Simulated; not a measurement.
Crystal: EuZn2P2.

```
Eu Zn P
1.0
     4.06419    0.00000    0.00000
    -2.03209    3.51969    0.00000
     0.00000    0.00000    6.91073
Eu Zn P
1 2 2
Direct
  0.00000 0.00000 0.00000
  0.33333 0.66667 0.63406
  0.66667 0.33333 0.36594
  0.33333 0.66667 0.27023
  0.66667 0.33333 0.72977
```

The cell is a database's computed one.

* Program: an electronic-structure code
* Task: relaxation of cell and atoms
* Functional: RPBE
* Potentials or basis: built-in PAW
* Cutoff: 420 eV (not typed: the program's choice for these potentials)
* k mesh: 8 × 8 × 4
* Occupations: fermi-dirac, width 0.05 eV
* Spin: collinear spin, ferromagnetic start
* Starting moments: [7.0, 0.0, 0.0, 0.0, 0.0] μB

At the start: volume 19.77 Å³/atom.

Q: Where does the relaxation end?

A: It ends after 6 steps and the volume is 20.62 Å³/atom (+4.3 %); space group P-3m1 (No. 164, to 0.05 Å); moment 6.99 μB per cell.

Step by step:
```
step  energy change (eV)  largest force (eV/Å)  volume (Å³)
   1              0.0000                0.2397        98.86
   2             -0.0363                0.1670       102.30
   3             -0.0411                0.0388       102.95
   4             -0.0413                0.0176       103.14
   5             -0.0414                0.0010       103.12
   6             -0.0438                0.0007       103.12
```

Final structure:
```
Eu Zn P
1.0
     4.13626    0.00000    0.00000
    -2.06813    3.58210    0.00000
     0.00000    0.00000    6.95993
Eu Zn P
1 2 2
Direct
  0.00000 0.00000 0.00000
  0.33333 0.66667 0.63425
  0.66667 0.33333 0.36575
  0.33333 0.66667 0.26774
  0.66667 0.33333 0.73226
```

Caveat: the plane-wave basis is chosen anew once the cell has moved, so the energies of steps on either side of that aren't comparable; a cell with one magnetic atom can't hold antiferromagnetic order, which such compounds often take; without U or exact exchange the f levels are misplaced, which can close gaps and shift moments and volumes; the PAW data sets come from PBE, with cores solved anew for the run's functional, which leaves a small shift of forces and pressure.

Timing: the RPBE cell relaxation behind this (5 atoms in its input) took 96 s of wall time on 2 threads of Intel Xeon at 2.5 GHz (Skylake/Cascade Lake), with a peak memory of 0.58 GiB. Command: `dft run input.yaml --threads 2 --pin off --max-ram 5632MiB --backend cpu --events-out ev --progress --plain --runs-dir out`. The host was shared, and the program was a development build.
